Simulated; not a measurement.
## AuO2F: short molecular dynamics at 1800 K

All numbers below come from an electronic-structure code, DFT PBEsol, scalar-relativistic, plane waves, PAW. Settings: plane waves to 420 eV, k-mesh 2×2×2 (shifted by 0.5, 0.5, 0.5 steps), Fermi–Dirac smearing 0.16 eV. The mesh is coarse. Spin–orbit coupling is left out, which matters for the heavy elements here. No spin polarisation.

16 atoms, starting at 1.06 times the perfect crystal's volume (space group C222_1, the cell as given, not relaxed at this level); Nosé–Hoover thermostat at 1800 K, fixed cell; 61 steps of 2 fs. The run is short and not equilibrated.

First frame:

```
Au O F
1.0
     7.06577    0.00000    0.00000
     3.53289   -4.35745   -4.43460
     3.53289    4.35745   -4.43460
Au O F
4 8 4
Direct
  0.97396 0.75000 0.75000
  0.47396 0.25000 0.25000
  0.27604 0.00000 0.00000
  0.77604 0.50000 0.50000
  0.51541 0.51313 0.26952
  0.01541 0.01313 0.76952
  0.95194 0.01952 0.26313
  0.45194 0.51952 0.76313
  0.79806 0.98687 0.23048
  0.29806 0.48687 0.73048
  0.73459 0.48048 0.23687
  0.23459 0.98048 0.73687
  0.62500 0.99003 0.75997
  0.12500 0.49003 0.25997
  0.87500 0.50997 0.74003
  0.37500 0.00997 0.24003
```

* Mean temperature over the second half: 939 K
* Mean pressure over the second half (kinetic part included): -2.1 GPa
* Mean potential energy above the perfect crystal (as given, at volume ratio 1; besides heat the difference comes from the volume, 6 % larger, and the crystal's own forces of up to 0.78 eV/Å and pressure of -5.3 GPa; its own run had another smearing, without effect beside its gap): 182 meV/atom
* Drift of the conserved energy over the run: 0.62 meV/atom
* Mean-square drift of Au from first to last step (mean shift of all atoms removed): 0.11 Å²
* Mean-square drift of F from first to last step (mean shift of all atoms removed): 0.25 Å²
* Mean-square drift of O from first to last step (mean shift of all atoms removed): 0.16 Å²

Pair distribution functions g(r), second half of the run, up to half the cell's height:

```
r (Å) Au-F  Au-O  F-F  F-O
 1.15   0.0   0.0  0.0  0.0
 1.25   0.0   0.0  0.0  0.0
 1.35   0.0   0.0  0.0  0.0
 1.45   0.0   0.0  0.0  0.0
 1.55   0.0   0.0  0.0  0.0
 1.65   0.0   0.0  0.0  0.0
 1.75   0.0   0.0  0.0  0.0
 1.85   0.0   0.7  0.0  0.0
 1.95   1.8   2.8  0.0  0.0
 2.05   5.9   5.7  0.0  0.0
 2.15   5.0   3.2  0.0  0.0
 2.25   2.7   0.5  1.0  0.0
 2.35   3.8   0.0  1.8  0.0
 2.45   2.4   0.0  0.6  0.0
 2.55   0.8   0.0  1.0  0.3
 2.65   0.0   0.0  1.7  1.3
```

Along the run (potential energy from its first value; pressure with the kinetic part):

| t (fs) | T (K) | ΔE_pot (meV/atom) | P (GPa) |
| --- | --- | --- | --- |
| 0.0 | 1800 | 0.0 | -7.5 |
| 4.0 | 1785 | 1.4 | -5.7 |
| 8.0 | 1569 | 28.4 | -3.2 |
| 12.0 | 1434 | 44.2 | -2.1 |
| 16.0 | 1262 | 65.5 | -2.3 |
| 20.0 | 1062 | 90.5 | -2.9 |
| 24.0 | 1014 | 96.7 | -3.5 |
| 28.0 | 1128 | 83.3 | -3.7 |
| 32.0 | 1276 | 65.8 | -2.8 |
| 36.0 | 1248 | 70.2 | -0.7 |
| 40.0 | 1051 | 96.1 | 1.4 |
| 44.0 | 1004 | 102.4 | 1.6 |
| 48.0 | 921 | 113.9 | 0.7 |
| 52.0 | 777 | 133.1 | -0.3 |
| 56.0 | 753 | 137.4 | -1.2 |
| 60.0 | 899 | 121.2 | -1.7 |
| 64.0 | 1104 | 98.2 | -1.5 |
| 68.0 | 1165 | 93.5 | -0.7 |
| 72.0 | 1073 | 108.4 | -0.2 |
| 76.0 | 1094 | 108.2 | -1.3 |
| 80.0 | 1030 | 119.2 | -2.9 |
| 84.0 | 827 | 147.2 | -3.6 |
| 88.0 | 691 | 166.4 | -3.3 |
| 92.0 | 710 | 166.3 | -2.6 |
| 96.0 | 806 | 157.0 | -1.5 |
| 100.0 | 815 | 158.9 | -0.5 |
| 104.0 | 790 | 165.7 | -0.4 |
| 108.0 | 957 | 147.8 | -2.0 |
| 112.0 | 1017 | 144.4 | -3.6 |
| 116.0 | 971 | 153.9 | -4.1 |
| 120.0 | 997 | 154.2 | -3.5 |

Cost: 1 run of about 4.8 core-minutes (earlier runs that led there not counted), on Intel Xeon 6975P-C (Granite Rapids) (shared hosts).